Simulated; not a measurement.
# Te4Mo3: a short molecular-dynamics run

A trajectory of Te4Mo3, a database structure with 14 atoms that was not relaxed first: 30 steps of 3 fs at constant energy, with velocities drawn for 600 K.

All numbers below are computed with an electronic-structure code (DFT PBE, plane waves, PAW, scalar-relativistic, no spin polarisation).

## Step 1: The starting structure

The cell holds 14 atoms (Mo6Te8): a = 7.090 Å, b = 7.090 Å, c = 7.090 Å, α = 92.45°, β = 92.45°, γ = 92.45°.

Coordinates:

```cif
data_structure
_symmetry_space_group_name_H-M 'P 1'
_symmetry_Int_Tables_number 1
_cell_length_a 7.0898
_cell_length_b 7.0898
_cell_length_c 7.0898
_cell_angle_alpha 92.453
_cell_angle_beta 92.453
_cell_angle_gamma 92.453
_cell_volume 355.36
loop_
_atom_site_label
_atom_site_type_symbol
_atom_site_fract_x
_atom_site_fract_y
_atom_site_fract_z
_atom_site_occupancy
Mo1 Mo 0.95521 0.25991 0.08152 1
Mo2 Mo 0.08152 0.95521 0.25991 1
Mo3 Mo 0.25991 0.08152 0.95521 1
Mo4 Mo 0.04479 0.74009 0.91848 1
Mo5 Mo 0.91848 0.04479 0.74009 1
Mo6 Mo 0.74009 0.91848 0.04479 1
Te1 Te 0.29112 0.29112 0.29112 1
Te2 Te 0.70888 0.70888 0.70888 1
Te3 Te 0.87742 0.61856 0.24499 1
Te4 Te 0.24499 0.87742 0.61856 1
Te5 Te 0.61856 0.24499 0.87742 1
Te6 Te 0.12258 0.38144 0.75501 1
Te7 Te 0.75501 0.12258 0.38144 1
Te8 Te 0.38144 0.75501 0.12258 1
```

## Step 2: Dynamics

Input file input.yaml:

```yaml
crystal:
  lattice:
    - [5.11936836, 2.95566704, 3.91416826]
    - [-5.11936836, 2.95566704, 3.91416826]
    - [0.0, -5.91133907, 3.91416448]
  atoms:
    - { symbol: Mo, position: [0.95521, 0.25991, 0.08152] }
    - { symbol: Mo, position: [0.08152, 0.95521, 0.25991] }
    - { symbol: Mo, position: [0.25991, 0.08152, 0.95521] }
    - { symbol: Mo, position: [0.04479, 0.74009, 0.91848] }
    - { symbol: Mo, position: [0.91848, 0.04479, 0.74009] }
    - { symbol: Mo, position: [0.74009, 0.91848, 0.04479] }
    - { symbol: Te, position: [0.29112, 0.29112, 0.29112] }
    - { symbol: Te, position: [0.70888, 0.70888, 0.70888] }
    - { symbol: Te, position: [0.87742, 0.61856, 0.24499] }
    - { symbol: Te, position: [0.24499, 0.87742, 0.61856] }
    - { symbol: Te, position: [0.61856, 0.24499, 0.87742] }
    - { symbol: Te, position: [0.12258, 0.38144, 0.75501] }
    - { symbol: Te, position: [0.75501, 0.12258, 0.38144] }
    - { symbol: Te, position: [0.38144, 0.75501, 0.12258] }
kpoints:
  mp_grid: { grid: [2, 2, 2] }
magnetization:
  spin_polarized: false
scf:
  occupations: { method: fermi_dirac, width: 0.05 }
hamiltonian:
  pseudopotentials: { kind: paw }
  xc: pbe
basis:
  ecutwfc: 420
md:
  timestep: 3.0
  n_steps: 30
  ensemble: nve
  temperature: 600.0
  initial_velocities: maxwell_boltzmann
  seed: 945779
```

Started as:

```console
> dft run input.yaml --threads 2 --pin off --max-ram 2560MiB --backend cpu --events-out ev --progress --plain --runs-dir out
```

The log of the run, shortened:

```text
Warning: md: disabling space-group detection — thermal motion breaks the input geometry's symmetry, so no spatial operation reduces the k-mesh or symmetrises the density; time reversal is kept, so that k and −k are solved as one point where they differ and the mesh holds both, and exact [...]
Warning: RAYON_NUM_THREADS=2 ignored (pool sized by the plan → 2); use --threads N
[...]
Pseudopotentials: kind: paw
Pseudopotential: Mo, paw, valence charge 14, recommended cutoff 420 eV (normal), Mo.paw
Pseudopotential: Te, paw, valence charge 16, recommended cutoff 420 eV (normal), Te.paw
Functional definition: PBE
[...]
Crystal: 14 atoms, lattice volume = 355.355 Å³
Basis set: ecut = 420 eV, 6913 PW (Γ), exchange–correlation on 96×96×96 points (8 copies of the dense FFT grid, shifted against one another)
Bands: 128, of which v1, the nominal top of the filled ones, is band 106 counted from 1 (105 counted from 0)
Symmetry: 1 space group operations
k-points: 8
[...]
SCF iter   1: F=—  HF=-85579.163239 eV  |F-HF|=—  |Δ(HF+E_count)|=         —  Δρ=4.67e-3  dr2=7.32e-2  ethr=1.77e-3  ⟨swp⟩=6.0  Hψ=3669  notcnv=0  defer=8
[...]
md step     0: t =     0.00 fs  T =   600.0 K  F+E_penalty+E_count = -85579.17564538 eV  E_kin = 1.008228 eV  conserved = -85578.16741739 eV  (8 SCF iters)
[...]
md step     7: t =    21.00 fs  T =   385.2 K  F+E_penalty+E_count = -85578.81355781 eV  E_kin = 0.647273 eV  conserved = -85578.16628527 eV  (3 SCF iters)
[...]
md step    14: t =    42.00 fs  T =   167.0 K  F+E_penalty+E_count = -85578.44609783 eV  E_kin = 0.280666 eV  conserved = -85578.16543202 eV  (3 SCF iters)
[...]
md step    21: t =    63.00 fs  T =   253.2 K  F+E_penalty+E_count = -85578.59212831 eV  E_kin = 0.425501 eV  conserved = -85578.16662769 eV  (4 SCF iters)
[...]
md step    28: t =    84.00 fs  T =   257.8 K  F+E_penalty+E_count = -85578.59953740 eV  E_kin = 0.433208 eV  conserved = -85578.16632907 eV  (3 SCF iters)
md step    29: t =    87.00 fs  T =   248.3 K  F+E_penalty+E_count = -85578.58348072 eV  E_kin = 0.417294 eV  conserved = -85578.16618645 eV  (3 SCF iters)
[...]
md step    30: t =    90.00 fs  T =   239.7 K  F+E_penalty+E_count = -85578.56880696 eV  E_kin = 0.402746 eV  conserved = -85578.16606086 eV  (8 SCF iters)
SCF converged after 8 iterations
Free energy (F): -85578.568807 eV
[...]
E sigma→0 (E₀):  -85578.534936 eV
Entropy (-TS):   -0.067742 eV (-4.839 meV/atom)
Fermi energy:    11.968595 eV
[...]
--- Forces (eV/Å), atoms counted from 1 ---
  atom   1  Mo     0.22173117    -0.60249990     0.57800980
  atom   2  Mo    -0.14225937     0.33980214     0.23114444
  atom   3  Mo     0.22451707     0.00914651    -0.78287813
  atom   4  Mo     0.79410148    -0.04791021     1.07763688
  atom   5  Mo    -0.38107431     1.25102876     1.14796891
  atom   6  Mo    -0.18042579    -0.84950446     0.39006152
  atom   7  Te    -0.51182516    -0.08537952     0.19323038
  atom   8  Te     0.12233267    -0.65811980    -1.46598373
[...]
--- MD trajectory: 30 steps, t = 0.0 → 90.0 fs ---
  final state: T = 239.7 K   F+E_penalty+E_count = -85578.56880696 eV   E_kin = 0.402746 eV
  conserved energy: peak-to-peak 2.049e-3 eV (1.464e-4 eV/atom) over 90.0 fs
```

Run time: 3.4 min. Hardware: 2 threads of an Arm CPU, shared host; peak memory 1.1 GiB.

## Step 3: The trajectory

One step in 3; energies are changes from step 0; msd is the mean square displacement from the start, the centre of mass held:

```tsv
time (fs)	T (K)	potential energy change (meV/atom)	total energy change (meV/atom)	msd Te (Å²)	msd Mo (Å²)
0.0	600	0.0	0.00	0.000	0.000
9.0	553	5.6	0.02	0.001	0.001
18.0	433	20.1	0.06	0.004	0.003
27.0	292	37.1	0.12	0.007	0.006
36.0	192	49.1	0.15	0.012	0.008
45.0	167	52.1	0.13	0.016	0.009
54.0	202	47.8	0.09	0.019	0.008
63.0	253	41.7	0.06	0.021	0.006
72.0	278	38.6	0.05	0.023	0.005
81.0	267	40.1	0.07	0.024	0.005
90.0	240	43.3	0.10	0.024	0.005
```

time (fs), T (K) and a bar:
```
      0.0        600 ##############################
      3.0        595 ##############################
      9.0        553 ###########################
     12.0        519 ########################
     15.0        479 ######################
     21.0        385 ###############
     24.0        337 ############
     27.0        292 #########
     30.0        252 ######
     36.0        192 ##
     39.0        175 #
     42.0        167 
     48.0        174 
     51.0        186 #
     54.0        202 ##
     60.0        238 #####
     63.0        253 ######
     66.0        266 #######
     69.0        274 #######
     75.0        278 ########
     78.0        274 #######
     81.0        267 #######
     87.0        248 ######
     90.0        240 #####
```

Pair distribution over the second half of the run:

```tsv
r (Å)	g Te–Te	g Mo–Te	g Mo–Mo
0.68	0.00	0.00	0.00
0.84	0.00	0.00	0.00
1.00	0.00	0.00	0.00
1.16	0.00	0.00	0.00
1.32	0.00	0.00	0.00
1.48	0.00	0.00	0.00
1.64	0.00	0.00	0.00
1.80	0.00	0.00	0.00
1.96	0.00	0.00	0.00
2.12	0.00	0.00	0.00
2.28	0.00	0.00	0.00
2.44	0.00	0.00	0.00
2.60	0.00	2.33	5.97
2.76	0.00	7.98	12.41
2.92	0.00	3.47	0.78
3.08	0.00	0.46	0.00
3.24	0.00	0.00	0.00
3.40	0.66	0.00	0.00
```

First peaks of g(r) (not always the tallest), and, where a minimum follows, the mean number of second-named atoms round a first-named one up to the next minimum:

```tsv
pair	peak (Å)	height	minimum (Å)	neighbours
Mo–Te	2.76	8.0	3.24	5.0
Mo–Mo	2.68	12.7	3.00	4.0
```

## Step 4: Frames from the trajectory

Positions (Å) and forces (eV/Å):

```xyz
14
Lattice="5.119 2.956 3.914 -5.119 2.956 3.914 0.000 -5.911 3.914" Properties=species:S:1:pos:R:3:forces:R:3 pbc="T T T" time_fs=12.0 T=519 dE=0.1358
Mo    3.580    3.102    5.086   -0.018    0.295   -0.445
Mo   -4.490    1.550    5.046    0.153   -0.182    0.227
Mo    0.933   -4.626    5.058   -0.488   -0.378    0.275
Mo   -3.547   -3.154    6.677   -0.667    0.456   -0.202
Mo    4.489   -1.486    6.717    0.071   -0.978   -0.711
Mo   -0.920    4.620    6.678    0.188    0.692   -0.121
Te    0.025   -0.008    3.380   -0.013    0.086    0.544
Te   -0.005    0.015    8.325   -0.028    0.013    0.282
Te    1.331    2.954    6.819   -0.071   -0.057   -0.006
Te   -3.219   -0.367    6.851    0.099    0.341   -0.412
Te    1.903   -2.606    6.800    0.226   -0.101    0.204
Te   -1.363   -2.971    4.906    0.069    0.104    0.221
Te    3.266    0.360    4.939   -0.295   -0.345   -0.033
Te   -1.971    2.619    4.926    0.773    0.056    0.177
14
Lattice="5.119 2.956 3.914 -5.119 2.956 3.914 0.000 -5.911 3.914" Properties=species:S:1:pos:R:3:forces:R:3 pbc="T T T" time_fs=27.0 T=292 dE=0.5189
Mo    3.603    3.099    5.090   -0.544    0.544   -0.582
Mo   -4.508    1.573    5.014    0.507   -0.741    0.587
Mo    0.946   -4.620    5.043   -0.727   -0.338    0.750
Mo   -3.544   -3.200    6.684   -0.786    0.908   -0.598
Mo    4.511   -1.455    6.764   -0.126   -1.375   -1.581
Mo   -0.925    4.613    6.689    0.176    0.851   -0.421
Te    0.055   -0.016    3.340   -0.050    0.175    1.063
Te   -0.012    0.035    8.330   -0.046    0.004    0.487
Te    1.338    2.929    6.824   -0.164   -0.074   -0.126
Te   -3.193   -0.396    6.890    0.259    0.627   -0.956
Te    1.895   -2.573    6.784    0.395   -0.207    0.237
Te   -1.410   -2.966    4.882    0.118    0.210    0.581
Te    3.296    0.380    4.951   -0.645   -0.657    0.054
Te   -2.031    2.600    4.926    1.634    0.072    0.506
14
Lattice="5.119 2.956 3.914 -5.119 2.956 3.914 0.000 -5.911 3.914" Properties=species:S:1:pos:R:3:forces:R:3 pbc="T T T" time_fs=39.0 T=175 dE=0.7157
Mo    3.615    3.105    5.084   -0.799    0.543   -0.520
Mo   -4.515    1.580    4.998    0.579   -1.010    0.745
Mo    0.946   -4.620    5.042   -0.702   -0.217    0.783
Mo   -3.555   -3.223    6.680   -0.622    1.103   -0.621
Mo    4.526   -1.451    6.776   -0.264   -1.283   -1.776
Mo   -0.926    4.620    6.691    0.091    0.738   -0.481
Te    0.079   -0.021    3.321   -0.138    0.193    1.314
Te   -0.017    0.050    8.339   -0.059   -0.025    0.418
Te    1.341    2.907    6.827   -0.188   -0.002   -0.184
Te   -3.170   -0.412    6.911    0.259    0.704   -1.134
Te    1.893   -2.549    6.775    0.417   -0.292    0.226
Te   -1.446   -2.959    4.870    0.225    0.173    0.628
Te    3.313    0.388    4.962   -0.807   -0.740    0.038
Te   -2.059    2.586    4.931    2.008    0.115    0.565
14
Lattice="5.119 2.956 3.914 -5.119 2.956 3.914 0.000 -5.911 3.914" Properties=species:S:1:pos:R:3:forces:R:3 pbc="T T T" time_fs=51.0 T=186 dE=0.6967
Mo    3.614    3.119    5.070   -0.784    0.326   -0.336
Mo   -4.514    1.573    4.992    0.443   -1.001    0.772
Mo    0.936   -4.624    5.052   -0.488   -0.068    0.412
Mo   -3.574   -3.230    6.668   -0.260    1.100   -0.282
Mo    4.538   -1.466    6.764   -0.371   -0.872   -1.439
Mo   -0.926    4.638    6.687   -0.048    0.449   -0.328
Te    0.101   -0.023    3.317   -0.281    0.142    1.342
Te   -0.024    0.066    8.354   -0.069   -0.082    0.125
Te    1.342    2.886    6.828   -0.176    0.159   -0.209
Te   -3.144   -0.420    6.919    0.087    0.626   -1.038
Te    1.895   -2.528    6.768    0.351   -0.366    0.196
Te   -1.480   -2.951    4.864    0.453    0.023    0.447
Te    3.321    0.389    4.973   -0.830   -0.641   -0.068
Te   -2.067    2.573    4.943    1.972    0.204    0.406
14
Lattice="5.119 2.956 3.914 -5.119 2.956 3.914 0.000 -5.911 3.914" Properties=species:S:1:pos:R:3:forces:R:3 pbc="T T T" time_fs=63.0 T=253 dE=0.5835
Mo    3.603    3.137    5.052   -0.548   -0.014   -0.072
Mo   -4.506    1.551    4.998    0.216   -0.719    0.667
Mo    0.919   -4.628    5.067   -0.184    0.041   -0.157
Mo   -3.597   -3.222    6.652    0.183    0.893    0.273
Mo    4.544   -1.493    6.732   -0.436   -0.247   -0.698
Mo   -0.927    4.662    6.678   -0.182    0.038   -0.041
Te    0.120   -0.024    3.326   -0.427    0.047    1.150
Te   -0.031    0.080    8.369   -0.059   -0.197   -0.391
Te    1.341    2.867    6.827   -0.144    0.376   -0.206
Te   -3.118   -0.421    6.916   -0.198    0.459   -0.776
Te    1.901   -2.511    6.763    0.205   -0.432    0.148
Te   -1.508   -2.942    4.863    0.741   -0.151    0.175
Te    3.320    0.383    4.983   -0.744   -0.406   -0.221
Te   -2.053    2.563    4.959    1.578    0.311    0.150
14
Lattice="5.119 2.956 3.914 -5.119 2.956 3.914 0.000 -5.911 3.914" Properties=species:S:1:pos:R:3:forces:R:3 pbc="T T T" time_fs=78.0 T=274 dE=0.5487
Mo    3.578    3.159    5.029   -0.120   -0.410    0.311
Mo   -4.492    1.511    5.018   -0.016   -0.135    0.426
Mo    0.894   -4.633    5.083    0.117    0.066   -0.692
Mo   -3.621   -3.193    6.639    0.649    0.404    0.893
Mo    4.543   -1.530    6.679   -0.448    0.677    0.449
Mo   -0.931    4.693    6.666   -0.260   -0.538    0.283
Te    0.137   -0.025    3.355   -0.521   -0.054    0.676
Te   -0.041    0.095    8.381    0.014   -0.452   -1.154
Te    1.338    2.849    6.822   -0.097    0.652   -0.169
Te   -3.088   -0.417    6.900   -0.565    0.246   -0.430
Te    1.912   -2.496    6.759   -0.062   -0.511    0.038
Te   -1.532   -2.934    4.864    1.036   -0.293   -0.092
Te    3.308    0.369    4.993   -0.554   -0.052   -0.405
Te   -2.012    2.554    4.981    0.827    0.399   -0.133
14
Lattice="5.119 2.956 3.914 -5.119 2.956 3.914 0.000 -5.911 3.914" Properties=species:S:1:pos:R:3:forces:R:3 pbc="T T T" time_fs=90.0 T=240 dE=0.6068
Mo    3.556    3.170    5.015    0.222   -0.603    0.578
Mo   -4.481    1.476    5.041   -0.142    0.340    0.231
Mo    0.876   -4.636    5.085    0.225    0.009   -0.783
Mo   -3.631   -3.164    6.642    0.794   -0.048    1.078
Mo    4.535   -1.550    6.642   -0.381    1.251    1.148
Mo   -0.939    4.709    6.661   -0.180   -0.850    0.390
Te    0.145   -0.026    3.387   -0.512   -0.085    0.193
Te   -0.049    0.101    8.377    0.122   -0.658   -1.466
Te    1.335    2.842    6.817   -0.063    0.827   -0.104
Te   -3.070   -0.410    6.882   -0.780    0.125   -0.220
Te    1.920   -2.490    6.756   -0.291   -0.559   -0.065
Te   -1.539   -2.931    4.865    1.131   -0.347   -0.186
Te    3.291    0.357    4.995   -0.363    0.190   -0.505
Te   -1.969    2.552    4.998    0.219    0.407   -0.289
```

## Step 5: What came out

| quantity | value |
| --- | --- |
| length | 30 steps of 3 fs |
| temperature, first and last step | 600 and 240 K |
| temperature, second half | mean 239 K, from 167 to 278 K |
| potential energy, second half | +43 meV/atom from the start |
| largest change of the total energy | 0.15 meV/atom |
| mean square displacement, second half | Te 0.021, Mo 0.006 Å² |

The temperature starts at 600 K and averages 239 K in the second half, where it ranges from 167 to 278 K. The total energy strays from its start by at most 0.15 meV/atom, 0.4 % of the mean kinetic energy, which is good for a step of 3 fs. The farthest move is 0.23 Å, against a mean nearest distance of 2.7 Å at the start: no atom has changed site so far. A run of 90 fs with 14 atoms shows the motion but fixes no equilibrium value.
